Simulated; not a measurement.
# NbTe₂: computed properties

All numbers below come from an electronic-structure code, DFT PBEsol, scalar-relativistic, plane waves, PAW.

Settings: cutoff 420 eV, Γ-centred mesh 10×10×4 on the computed 9-atom cell, Gaussian smearing of 0.10 eV; no spin polarisation.

The structure is relaxed at this level of theory with its symmetry kept. Whether it is the stable form of this composition wasn't checked.

```cif
data_structure
_symmetry_space_group_name_H-M 'C2/m'
_symmetry_Int_Tables_number 12
_cell_length_a 14.5150
_cell_length_b 3.6013
_cell_length_c 9.2988
_cell_angle_alpha 90.000
_cell_angle_beta 110.191
_cell_angle_gamma 90.000
_cell_volume 456.21
loop_
_atom_site_label
_atom_site_type_symbol
_atom_site_symmetry_multiplicity
_atom_site_Wyckoff_symbol
_atom_site_fract_x
_atom_site_fract_y
_atom_site_fract_z
_atom_site_occupancy
Nb1 Nb 4 i 0.86328 0.50000 0.71233 1
Nb2 Nb 2 a 0.00000 0.00000 0.00000 1
Te1 Te 4 i 0.70307 0.00000 0.61788 1
Te2 Te 4 i 0.50047 0.50000 0.30856 1
Te3 Te 4 i 0.84904 0.50000 0.99052 1
```

* Space group: C2/m (No. 12)
* Volume per atom: 25.34 Å³
* Formation energy from the elements' standard states (uncorrected): -0.487 eV/atom
* Kohn–Sham band gap: none (metal)
* Density of states at the Fermi level: 3.96 states/eV per cell
* Löwdin character within 0.5 eV of the Fermi level: Nb 4d 54 %, Te 5p 41 %
* Bader charges (e): Nb (2 in the cell) 1.00, Nb (1 in the cell) 0.87, Te (2 in the cell) -0.44, Te (2 in the cell) -0.49, Te (2 in the cell) -0.51

Spin-orbit coupling is left out, which matters for the bands of heavy elements.

Cost: 1 run of about 12 core-minutes, on Arm Neoverse V1 (shared hosts).